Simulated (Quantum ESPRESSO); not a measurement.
# PbSe (Fm-3m): a volume series of phonon spectra, part 4 of 6

Which modes of PbSe drive its thermal expansion?

Measurements to reproduce:
- heat capacity C_P per formula unit 50 J/mol/K near room temperature (given in “The role of ionized impurity scattering on the thermoelectric performances of rock salt AgPbmSnSe2+m”, 2016, arxiv:1604.03822)

Quantum ESPRESSO 7.5; DFT LDA, scalar-relativistic, plane waves, GBRV ultrasoft pseudopotentials.

So far. Step 3 (Relaxation): After the last step pw.x solved the final cell once more on a basis chosen for it, which moves the energy without moving the atoms. Step 4 (Self-consistent run): On a basis chosen for the relaxed cell the pressure is 0.01 GPa, small enough for phonons.

## 5. Forces on a displaced cell, k-mesh 5×5×5

One atom (for the harmonic constants) or a pair of atoms (for the cubic ones) is moved by a few hundredths of an ångström; the forces on all atoms give a column of force constants. The threshold is tight because the forces are small.

System of this step: PbSe. The structure is orthorhombic, space group Imm2 (No. 44). Conventional cell: a = 8.536 Å, b = 12.072 Å, c = 8.536 Å, α = 90.00°, β = 90.00°, γ = 90.00°. Pb has 6 Se at 3.00 to 3.03 Å nearest. Nearest to Pb lie 6 Se at 3.02 Å. Pb has 6 Se at 3.02 Å nearest. Se has 6 Pb at 3.02 Å nearest. Farther neighbours and most contacts between anions are not listed.

File disp-00001.in:

```
&control
   calculation = 'scf'
   prefix = 'x'
   outdir = './tmp'
   pseudo_dir = './pseudo'
   tprnfor = .true.
   disk_io = 'none'
/
&system
   ibrav = 0
   nat = 16
   ntyp = 2
   ecutwfc = 40.0
   ecutrho = 240.0
   occupations = 'smearing'
   smearing = 'gaussian'
   degauss = 0.002
/
&electrons
   conv_thr = 1.0d-11
   mixing_beta = 0.7
   electron_maxstep = 100
/
ATOMIC_SPECIES
 Pb    207.2000  Pb.upf
 Se     78.9710  Se.upf
CELL_PARAMETERS angstrom
     0.000000000    6.036181964    6.036181964
     6.036181964    0.000000000    6.036181964
     6.036181964    6.036181964    0.000000000
ATOMIC_POSITIONS crystal
 Pb     0.002342894   0.000000000   0.000000000
 Pb     0.500000000   0.000000000   0.000000000
 Pb     0.000000000   0.500000000   0.000000000
 Pb     0.500000000   0.500000000   0.000000000
 Pb     0.000000000   0.000000000   0.500000000
 Pb     0.500000000   0.000000000   0.500000000
 Pb     0.000000000   0.500000000   0.500000000
 Pb     0.500000000   0.500000000   0.500000000
 Se     0.250000000   0.250000000   0.250000000
 Se     0.750000000   0.250000000   0.250000000
 Se     0.250000000   0.750000000   0.250000000
 Se     0.750000000   0.750000000   0.250000000
 Se     0.250000000   0.250000000   0.750000000
 Se     0.750000000   0.250000000   0.750000000
 Se     0.250000000   0.750000000   0.750000000
 Se     0.750000000   0.750000000   0.750000000
K_POINTS automatic
 5 5 5 0 0 0
```

The run is started by

```console
$ OMP_NUM_THREADS=1 mpirun -n 4 pw.x -nk 4 -in disp-00001.in > disp-00001.out
```

The log of the run:

```text
[banner, memory and clock lines left out]
Program PWSCF v.7.5

     Message from routine setup:
     using ibrav=0 with symmetry is DISCOURAGED, use correct ibrav instead

     G-vector sticks info

     bravais-lattice index     =            0
     lattice parameter (alat)  =      16.1316  a.u.
     unit-cell volume          =    2968.3395 (a.u.)^3
     number of atoms/cell      =           16
     number of atomic types    =            2
     number of electrons       =       160.00
     number of Kohn-Sham states=           96
     kinetic-energy cutoff     =      40.0000  Ry
     charge density cutoff     =     240.0000  Ry
     scf convergence threshold =      1.0E-11
     mixing beta               =       0.7000
     number of iterations used =            8  plain     mixing
     Exchange-correlation= SLA  PZ   NOGX NOGC
                           (   1   1   0   0   0   0   0)

     celldm(1)=  16.131553  celldm(2)=   0.000000  celldm(3)=   0.000000
     celldm(4)=   0.000000  celldm(5)=   0.000000  celldm(6)=   0.000000

     crystal axes: (cart. coord. in units of alat)
               a(1) = (   0.000000   0.707107   0.707107 )
               a(2) = (   0.707107   0.000000   0.707107 )
               a(3) = (   0.707107   0.707107   0.000000 )

     reciprocal axes: (cart. coord. in units 2 pi/alat)
               b(1) = ( -0.707107  0.707107  0.707107 )
               b(2) = (  0.707107 -0.707107  0.707107 )
               b(3) = (  0.707107  0.707107 -0.707107 )

     PseudoPot. # 1 for Pb read from file:
     ./pseudo/Pb.upf
     Pseudo is Ultrasoft + core correction, Zval = 14.0
     Using radial grid of  899 points,  6 beta functions with:
                l(1) =   0
                l(2) =   0
                l(3) =   1
                l(4) =   1
                l(5) =   2
                l(6) =   2
     Q(r) pseudized with  6 coefficients,  rinner =    1.000   1.000   1.000
                                                       1.000   1.000

     PseudoPot. # 2 for Se read from file:
     ./pseudo/Se.upf
     Pseudo is Ultrasoft + core correction, Zval =  6.0
     Using radial grid of  877 points,  6 beta functions with:
                l(1) =   0
                l(2) =   0
                l(3) =   1
                l(4) =   1
                l(5) =   2
                l(6) =   2
     Q(r) pseudized with  8 coefficients,  rinner =    1.300   1.300   1.300
                                                       1.300   1.300

     atomic species   valence    mass     pseudopotential
     Pb               14.00   207.20000     Pb( 1.00)
     Se                6.00    78.97100     Se( 1.00)

      4 Sym. Ops. (no inversion) found

   Cartesian axes

     site n.     atom                  positions (alat units)
         1        Pb     tau(   1) = (   0.0000000   0.0016567   0.0016567  )
         2        Pb     tau(   2) = (   0.0000000   0.3535534   0.3535534  )
         3        Pb     tau(   3) = (   0.3535534   0.0000000   0.3535534  )
         4        Pb     tau(   4) = (   0.3535534   0.3535534   0.7071068  )
         5        Pb     tau(   5) = (   0.3535534   0.3535534   0.0000000  )
         6        Pb     tau(   6) = (   0.3535534   0.7071068   0.3535534  )
         7        Pb     tau(   7) = (   0.7071068   0.3535534   0.3535534  )
         8        Pb     tau(   8) = (   0.7071068   0.7071068   0.7071068  )
         9        Se     tau(   9) = (   0.3535534   0.3535534   0.3535534  )
        10        Se     tau(  10) = (   0.3535534   0.7071068   0.7071068  )
        11        Se     tau(  11) = (   0.7071068   0.3535534   0.7071068  )
        12        Se     tau(  12) = (   0.7071068   0.7071068   1.0606602  )
        13        Se     tau(  13) = (   0.7071068   0.7071068   0.3535534  )
        14        Se     tau(  14) = (   0.7071068   1.0606602   0.7071068  )
        15        Se     tau(  15) = (   1.0606602   0.7071068   0.7071068  )
        16        Se     tau(  16) = (   1.0606602   1.0606602   1.0606602  )

     number of k points=    27  Gaussian smearing, width (Ry)=  0.0020
                       cart. coord. in units 2pi/alat
        k(    1) = (   0.0000000   0.0000000   0.0000000), wk =   0.0160000
        k(    2) = (   0.1414214   0.1414214  -0.1414214), wk =   0.0640000
        k(    3) = (   0.2828427   0.2828427  -0.2828427), wk =   0.0640000
        k(    4) = (   0.2828427  -0.0000000   0.0000000), wk =   0.0320000
        k(    5) = (   0.4242641   0.1414214  -0.1414214), wk =   0.0640000
        k(    6) = (  -0.1414214  -0.4242641   0.4242641), wk =   0.0640000
        k(    7) = (   0.0000000  -0.2828427   0.2828427), wk =   0.0320000
        k(    8) = (   0.5656854  -0.0000000   0.0000000), wk =   0.0320000
        k(    9) = (   0.0000000  -0.5656854   0.5656854), wk =   0.0320000
        k(   10) = (  -0.1414214  -0.4242641   0.7071068), wk =   0.1280000
        k(   11) = (   0.1414214   0.1414214   0.1414214), wk =   0.0640000
        k(   12) = (   0.2828427   0.2828427   0.2828427), wk =   0.0640000
        k(   13) = (   0.0000000   0.2828427  -0.0000000), wk =   0.0640000
        k(   14) = (   0.1414214   0.4242641   0.1414214), wk =   0.1280000
        k(   15) = (  -0.1414214  -0.4242641   0.1414214), wk =   0.1280000
        k(   16) = (  -0.4242641  -0.1414214  -0.1414214), wk =   0.0640000
[...]
k(   20) = (  -0.2828427   0.0000000  -0.2828427), wk =   0.1280000
        k(   21) = (  -0.0000000   0.2828427   0.2828427), wk =   0.0320000
        k(   22) = (   0.0000000   0.5656854  -0.0000000), wk =   0.0640000
        k(   23) = (  -0.5656854   0.0000000  -0.5656854), wk =   0.1280000
        k(   24) = (  -0.0000000   0.5656854   0.5656854), wk =   0.0320000
        k(   25) = (  -0.4242641  -0.1414214  -0.7071068), wk =   0.1280000
        k(   26) = (   0.7071068   0.4242641  -0.1414214), wk =   0.0640000
        k(   27) = (  -0.7071068   0.4242641   0.1414214), wk =   0.0640000

     Dense  grid:   186437 G-vectors     FFT dimensions: (  80,  80,  80)

     Smooth grid:   101549 G-vectors     FFT dimensions: (  72,  72,  72)

     Check: negative core charge=   -0.000003

     Initial potential from superposition of free atoms

     starting charge     159.9852, renormalised to     160.0000

     negative rho (up, down):  1.339E-01 0.000E+00
     Starting wfcs are  104 randomized atomic wfcs

     per-process dynamical memory:   293.4 Mb

     Self-consistent Calculation

     iteration #  1     ecut=    40.00 Ry     beta= 0.70
     Davidson diagonalization with overlap
[...]
Davidson diagonalization with overlap
     ethr =  3.02E-10,  avg # of iterations =  7.6

     negative rho (up, down):  1.313E-01 0.000E+00

     total energy              =   -1658.35720762 Ry
     estimated scf accuracy    <          7.1E-09 Ry

     iteration # 10     ecut=    40.00 Ry     beta= 0.70
     Davidson diagonalization with overlap
     ethr =  4.44E-12,  avg # of iterations = 17.3

     negative rho (up, down):  1.313E-01 0.000E+00

     total energy              =   -1658.35720765 Ry
     estimated scf accuracy    <          3.8E-09 Ry

     iteration # 11     ecut=    40.00 Ry     beta= 0.70
     Davidson diagonalization with overlap
     ethr =  2.40E-12,  avg # of iterations =  2.7

     negative rho (up, down):  1.313E-01 0.000E+00

     total energy              =   -1658.35720765 Ry
     estimated scf accuracy    <          8.6E-10 Ry

     iteration # 12     ecut=    40.00 Ry     beta= 0.70
     Davidson diagonalization with overlap
     ethr =  5.36E-13,  avg # of iterations =  7.4

     negative rho (up, down):  1.313E-01 0.000E+00

     total energy              =   -1658.35720765 Ry
     estimated scf accuracy    <          5.0E-10 Ry

     iteration # 13     ecut=    40.00 Ry     beta= 0.70
     Davidson diagonalization with overlap
     ethr =  3.14E-13,  avg # of iterations =  3.0

     negative rho (up, down):  1.313E-01 0.000E+00

     total energy              =   -1658.35720765 Ry
     estimated scf accuracy    <          4.5E-11 Ry

     iteration # 14     ecut=    40.00 Ry     beta= 0.70
     Davidson diagonalization with overlap
     ethr =  1.00E-13,  avg # of iterations =  7.3

     negative rho (up, down):  1.313E-01 0.000E+00

     End of self-consistent calculation

          k = 0.0000 0.0000 0.0000 ( 12627 PWs)   bands (ev):

    -8.4685  -8.4684  -8.4684  -8.3315  -8.3315  -8.3315  -8.3315  -8.3315
    -8.3315  -8.3314  -8.3314  -8.3214  -8.3214  -8.3214  -8.3017  -8.3017
    -8.2988  -8.2988  -8.2988  -8.2964  -8.2964  -8.2964  -8.2964  -8.2786
    -8.2786  -8.2786  -8.2592  -8.2592  -8.2592  -8.2592  -8.2591  -8.2591
    -8.2591  -8.2591  -8.2443  -8.2443  -8.2443  -8.2443  -8.2442  -8.2442
    -5.4946  -4.3179  -4.3179  -4.3177  -4.3175  -3.8738  -3.8737  -3.8736
    -0.6418  -0.6417  -0.6417  -0.6416   0.9172   0.9173   0.9173   2.1237
     3.1419   3.1419   3.1421   5.0034   5.0035   5.0035   5.0036   5.0037
     5.0038   6.4540   6.4544   6.4545   6.9144   6.9144   6.9144   6.9144
     6.9145   6.9145   6.9146   6.9147   8.5185   8.5189   8.5197   8.5198
     8.5613   8.5616   8.5621   8.5625  10.0195  10.0196  10.0196  10.0196
    10.0196  10.0198  10.0199  10.0200  11.9651  11.9651  11.9652  13.1908

          k = 0.1414 0.1414-0.1414 ( 12657 PWs)   bands (ev):

    -8.4552  -8.4550  -8.4549  -8.3431  -8.3429  -8.3428  -8.3286  -8.3286
    -8.3260  -8.3260  -8.3260  -8.3174  -8.3174  -8.3174  -8.3042  -8.3042
    -8.2984  -8.2965  -8.2953  -8.2953  -8.2942  -8.2941  -8.2941  -8.2828
    -8.2827  -8.2827  -8.2649  -8.2649  -8.2647  -8.2630  -8.2630  -8.2583
[...]
k = 0.2828 0.2828-0.2828 ( 12701 PWs)   bands (ev):

[...]
k = 0.2828-0.0000 0.0000 ( 12695 PWs)   bands (ev):

[...]
k = 0.4243 0.1414-0.1414 ( 12683 PWs)   bands (ev):

[...]
k =-0.1414-0.4243 0.4243 ( 12704 PWs)   bands (ev):

[...]
k = 0.0000-0.2828 0.2828 ( 12666 PWs)   bands (ev):

[...]
k = 0.5657-0.0000 0.0000 ( 12687 PWs)   bands (ev):

[...]
k = 0.0000-0.5657 0.5657 ( 12680 PWs)   bands (ev):

[...]
k =-0.1414-0.4243 0.7071 ( 12666 PWs)   bands (ev):

[...]
k = 0.1414 0.1414 0.1414 ( 12657 PWs)   bands (ev):

[...]
k = 0.2828 0.2828 0.2828 ( 12701 PWs)   bands (ev):

[...]
k = 0.0000 0.2828-0.0000 ( 12695 PWs)   bands (ev):

[...]
k = 0.1414 0.4243 0.1414 ( 12683 PWs)   bands (ev):

[...]
k =-0.1414-0.4243 0.1414 ( 12683 PWs)   bands (ev):

[...]
k =-0.4243-0.1414-0.1414 ( 12683 PWs)   bands (ev):

[...]
k =-0.4243-0.1414-0.4243 ( 12704 PWs)   bands (ev):

[...]
k = 0.4243 0.1414-0.4243 ( 12704 PWs)   bands (ev):

[...]
k = 0.1414 0.4243 0.4243 ( 12704 PWs)   bands (ev):

[...]
k =-0.2828 0.0000-0.2828 ( 12666 PWs)   bands (ev):

[...]
k =-0.0000 0.2828 0.2828 ( 12666 PWs)   bands (ev):

[...]
k = 0.0000 0.5657-0.0000 ( 12687 PWs)   bands (ev):

[...]
k =-0.5657 0.0000-0.5657 ( 12680 PWs)   bands (ev):

[...]
k =-0.0000 0.5657 0.5657 ( 12680 PWs)   bands (ev):

[...]
k =-0.4243-0.1414-0.7071 ( 12666 PWs)   bands (ev):

[...]
k = 0.7071 0.4243-0.1414 ( 12666 PWs)   bands (ev):

[...]
k =-0.7071 0.4243 0.1414 ( 12666 PWs)   bands (ev):

[...]
-8.2671  -8.2671  -8.2642  -8.2636  -8.2568  -8.2567  -8.2503  -8.2501
    -4.9655  -4.6338  -4.6338  -4.5023  -4.0724  -4.0719  -3.9824  -3.9114
    -0.1315  -0.1312   0.0585   0.1098   0.3145   0.3147   0.5060   0.8737
     3.8111   4.3625   4.4047   4.4111   4.4116   4.9395   5.2383   5.4006
     5.4006   5.4409   5.4412   5.6448   5.7059   6.3354   6.4492   6.5026
     6.5039   7.0685   7.3306   7.4178   7.4181   7.5647   7.5649   7.6197
     9.9087   9.9087  10.0299  10.0304  10.0492  10.4419  10.6778  11.1446
    11.1448  11.3223  11.7986  11.9887  11.9890  12.3916  12.4981  12.6767

     the Fermi energy is     8.5405 ev

!    total energy              =   -1658.35720765 Ry
     estimated scf accuracy    <          2.5E-12 Ry
     smearing contrib. (-TS)   =      -0.00003907 Ry
     internal energy E=F+TS    =   -1658.35716858 Ry

     The total energy is F=E-TS. E is the sum of the following terms:
     one-electron contribution =    -299.88154278 Ry
     hartree contribution      =     255.41695831 Ry
     xc contribution           =    -739.49147585 Ry
     ewald contribution        =    -874.40110827 Ry

     convergence has been achieved in  14 iterations

     negative rho (up, down):  1.313E-01 0.000E+00

     Forces acting on atoms (cartesian axes, Ry/au):

     atom    1 type  1   force =    -0.00000000   -0.00155460   -0.00155460
     atom    2 type  1   force =    -0.00000000    0.00063837    0.00063837
     atom    3 type  1   force =     0.00049951    0.00003894    0.00013861
     atom    4 type  1   force =    -0.00049951    0.00013861    0.00003894
     atom    5 type  1   force =     0.00049951    0.00013861    0.00003894
     atom    6 type  1   force =    -0.00049951    0.00003894    0.00013861
     atom    7 type  1   force =     0.00000000   -0.00036155   -0.00036155
     atom    8 type  1   force =    -0.00000000    0.00084893    0.00084893
     atom    9 type  2   force =    -0.00000050   -0.00010471   -0.00010471
     atom   10 type  2   force =    -0.00000350   -0.00001269   -0.00001269
     atom   11 type  2   force =    -0.00000000    0.00019197   -0.00001301
     atom   12 type  2   force =    -0.00000000   -0.00001285    0.00014245
     atom   13 type  2   force =     0.00000000   -0.00001301    0.00019197
     atom   14 type  2   force =     0.00000000    0.00014245   -0.00001285
     atom   15 type  2   force =     0.00000350   -0.00001269   -0.00001269
     atom   16 type  2   force =     0.00000050   -0.00010471   -0.00010471

     Total force =     0.002931     Total SCF correction =     0.000005
     Message from routine punch:
     Nothing written, as per user request (disk_io='none')
```

Wall time 12 min (4 MPI ranks of Arm Neoverse V1, shared host).

This step gave:

```
gap on the k-mesh : 0.04150 eV
```

## 6. Forces on a displaced cell, k-mesh 5×5×5 (run 2)

One atom (for the harmonic constants) or a pair of atoms (for the cubic ones) is moved by a few hundredths of an ångström; the forces on all atoms give a column of force constants. The threshold is tight because the forces are small.

disp-00002.in, as its differences from disp-00001.in of step 5:

```diff
@@ -31,3 +31,3 @@
 ATOMIC_POSITIONS crystal
- Pb     0.002342894   0.000000000   0.000000000
+ Pb     0.000000000   0.000000000   0.000000000
  Pb     0.500000000   0.000000000   0.000000000
@@ -39,3 +39,3 @@
  Pb     0.500000000   0.500000000   0.500000000
- Se     0.250000000   0.250000000   0.250000000
+ Se     0.252342894   0.250000000   0.250000000
  Se     0.750000000   0.250000000   0.250000000
```

The run is started by

```console
$ OMP_NUM_THREADS=1 mpirun -n 4 pw.x -nk 4 -in disp-00002.in > disp-00002.out
```

The log of the run:

```text
[banner, memory and clock lines left out]
Program PWSCF v.7.5

     Message from routine setup:
     using ibrav=0 with symmetry is DISCOURAGED, use correct ibrav instead

     G-vector sticks info

     bravais-lattice index     =            0
     lattice parameter (alat)  =      16.1316  a.u.
     unit-cell volume          =    2968.3395 (a.u.)^3
     number of atoms/cell      =           16
     number of atomic types    =            2
[...]
atom    2 type  1   force =     0.00000165   -0.00001060   -0.00001060
     atom    3 type  1   force =     0.00000000    0.00014282   -0.00000881
[...]
atom   15 type  2   force =    -0.00000000   -0.00006015   -0.00006015
     atom   16 type  2   force =    -0.00000000    0.00111847    0.00111847

     Total force =     0.003076     Total SCF correction =     0.000009
     Message from routine punch:
     Nothing written, as per user request (disk_io='none')
[key lines of the parts left out:]
!    total energy              =   -1658.35720645 Ry
the Fermi energy is     8.5405 ev
convergence has been achieved in  15 iterations
```

It took 12 min on 4 MPI ranks.

(Part 4 of 6 ends here.)

[Logs are printed without paths, hosts, clocks, repeated set-up lines and the standing remarks that a program may print on its own settings, such as how far it seeks lower states.]

[Hosts, paths, dates, database ids (printed as entryN), source tags and the programs' standing remarks are cut or masked in the printed files.]

[A step with changed settings may run another functional than the one named; its input shows which.]

[Of the runs on displaced cells, only some may be shown.]
